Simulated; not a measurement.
Crystal: TiPd3.

```
CELL_PARAMETERS angstrom
3.82000 0.00000 0.00000
0.00000 3.82000 0.00000
0.00000 0.00000 3.82000
ATOMIC_POSITIONS crystal
Pd 0.50000 0.50000 0.00000
Pd 0.50000 0.00000 0.50000
Pd 0.00000 0.50000 0.50000
Ti 0.00000 0.00000 0.00000
```

Base run:

```yaml
Program: an electronic-structure code
Functional: PBEsol
Potentials_or_basis: all-electron LAPW, scalar-relativistic
Cutoff: 258 eV (chosen from the basis error)
Basis_error_allowed: 0.002 eV/atom
k_mesh: 7 × 7 × 7
Occupations: fermi-dirac, width 0.05 eV
Spin: no spin polarisation
```

Its results: pressure 8.4 GPa.

Problem. The run is repeated on the same cell with these changes: functional from PBEsol to LDA. What comes out?

Solution. Pressure 2.4 GPa.

LDA binds more tightly than PBEsol, so the same cell stands under less pressure.

Of two timed runs behind this (inputs of 4 atoms), the shorter took 12 s of wall time and the longer 13 s, on 2 threads of Intel Xeon 6975P-C (Granite Rapids). The hosts were shared, so the times are rough. The program was a development build.
